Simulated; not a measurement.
ZrS$_{2}$: a jump of N

Method: DFT PBE, scalar-relativistic, plane waves, PAW. Run with 420 eV cutoff, 2×2×2 k-mesh, shifted by half a step, Gaussian smearing of 0.02 eV, collinear spin.

Host crystal, relaxed:

```
Zr S
1.0
     3.68521    0.00000    0.00000
    -1.84260    3.19148    0.00000
     0.00000    0.00000    6.75791
Zr S
1 2
Direct
  0.00000 0.00000 0.00000
  0.66667 0.33333 0.78568
  0.33333 0.66667 0.21432
```

In a supercell of 24 host sites, interstitial N hops to an equivalent place, moving 1.08 Å between the relaxed ends. Climbing-image nudged elastic band at fixed cell with images 0 (start) to 4 (end), the path measured over all atoms, converged to 0.05 eV/Å; the order of the saddle wasn't checked, and the small cell leaves errors of about a tenth of an eV.

Supercell rows in host cell vectors: -2 -1 1; -2 -1 -1; 2 -1 0. N was set at (0.000, 0.000, 0.500) of the host cell.

At the relaxed start N has 1 Zr at 2.38 Å, 2 S at 2.65 Å, 1 S at 2.66 Å.

How high is the barrier, and where does the atom pass?

0.13 eV at image 2, where N has 6 S at 2.90 Å, 2 Zr at 3.18 Å.

Cost: 1 run of about 30 core-minutes, on Arm Neoverse V1 (shared hosts).